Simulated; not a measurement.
Wanted: the native input for a run.

```
Task                  : relaxation of cell and atoms
Functional            : PBE
Potentials or basis   : built-in PAW
Cutoff                : 420 eV (not typed: the program's choice for these potentials)
k mesh                : 7 × 7 × 7
Occupations           : fermi-dirac, width 0.05 eV
Spin                  : collinear spin, ferromagnetic start
Starting moments      : [1.0, 1.0, 1.0, 4.0] μB
Target pressure       : 2 GPa
Target pressure (GPa) : 2
```

Crystal: MnNi3.

```
CELL_PARAMETERS angstrom
3.59300 0.00000 0.00000
0.00000 3.59300 0.00000
0.00000 0.00000 3.59300
ATOMIC_POSITIONS crystal
Ni 0.50000 0.50000 0.00000
Ni 0.50000 0.00000 0.50000
Ni 0.00000 0.50000 0.50000
Mn 0.00000 0.00000 0.00000
```

One way to write it, as run:

input.yaml

```yaml
crystal:
  lattice:
    - [3.593, 0.0, 0.0]
    - [0.0, 3.593, 0.0]
    - [0.0, 0.0, 3.593]
  atoms:
    - { symbol: Ni, position: [0.5, 0.5, 0.0], spin: 1.0 }
    - { symbol: Ni, position: [0.5, 0.0, 0.5], spin: 1.0 }
    - { symbol: Ni, position: [0.0, 0.5, 0.5], spin: 1.0 }
    - { symbol: Mn, position: [0.0, 0.0, 0.0], spin: 4.0 }
hamiltonian:
  xc: pbe
  pseudopotentials: { kind: paw }
magnetization:
  spin_polarized: true
kpoints:
  mp_grid: { grid: [7, 7, 7] }
scf:
  occupations: { method: fermi_dirac, width: 0.05 }
output:
  forces: true
  stress: true
  eigenvalues: true
  write_density: true
  write_potential: true
  elf: true
  volumetric_format: npy
relax:
  f_tol: 0.01
  max_steps: 40
  cell: { stress_tol: 0.05, p_target: 2.0 }
```

Potentials or basis: built-in PAW.

Run with:

```sh
$ dft run input.yaml --threads 2 --pin off --max-ram 5632MiB --backend cpu --events-out ev --progress --plain --runs-dir out
```

It gave:

The relaxed volume is 11.20 Å³/atom. The relaxed cell is a = 3.552 Å, b = 3.552 Å, c = 3.552 Å, α = 90.00°, β = 90.00°, γ = 90.00°, the space group after relaxing (to 0.05 Å) is Pm-3m (No. 221) and the energy change on relaxing (the enthalpy is what falls) is -2.7 meV/atom. The ionic steps are 5, the pressure after relaxing is 2.0 GPa and the band gap on the k mesh is none (metal or under the smearing width). The net moment is 4.77 μB per cell and the absolute moment is 5.21 μB per cell. The site moments are Ni +0.56; Mn +3.12 μB.

Caveat: the plane-wave basis is chosen anew once the cell has moved, so the energies of steps on either side of that aren't comparable.

Run time: 23 s on 2 threads of Arm Neoverse V1, with other jobs on the host, peak memory 0.39 GiB.
